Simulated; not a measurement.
## HfS: strain energy, fitted

HfS, P-6m2, a = 3.398 Å, c = 3.452 Å. The structure is a Materials Project entry; whether it is the stable form wasn't checked. The program: PBE, PAW, 420 eV, Γ-centred 15×15×12 mesh on 2 atoms, Gaussian smearing 0.10 eV; no spin polarisation. Series: uniaxial strain along c, with a, b and atoms relaxed; x is the strain in per cent. y is the free energy over the unstrained cell, V0 = 17.259 Å³/atom.

```tsv
x (%)	y (meV/atom)
-3.0	10.80
-2.0	4.66
-1.0	1.12
0.0	0.00
1.0	1.07
2.0	?
3.0	9.45
```

Q: Fit y = c2 x² + c3 x³ to the other rows, turn c2 into a modulus, and predict the missing energy.

A: Least squares on the rows shown. y = 1.124 x² − 0.02481 x³. In eV per unit strain² c2 is 11.24; this is Young's modulus along the axis (E = ½ Y V0 ε²): 2 × 11.24 × 160.2 / (17.259) = 209 GPa. At x = 2.0 the fit asked for gives 4.30 meV/atom. The run gave 4.23 meV/atom, so the fit is 0.07 meV/atom too high, a small miss on the scale of the series.

Spin–orbit coupling is left out, which can shift energies with elements as heavy as these.

Wall-clock times with 2 atoms in the input, where recorded: PBE single point, 16 s; PBE cell relaxation (6 runs), 33 to 37 s each. They ran on one thread (processor not recorded). This isn't a like-for-like benchmark. The program was a development build.
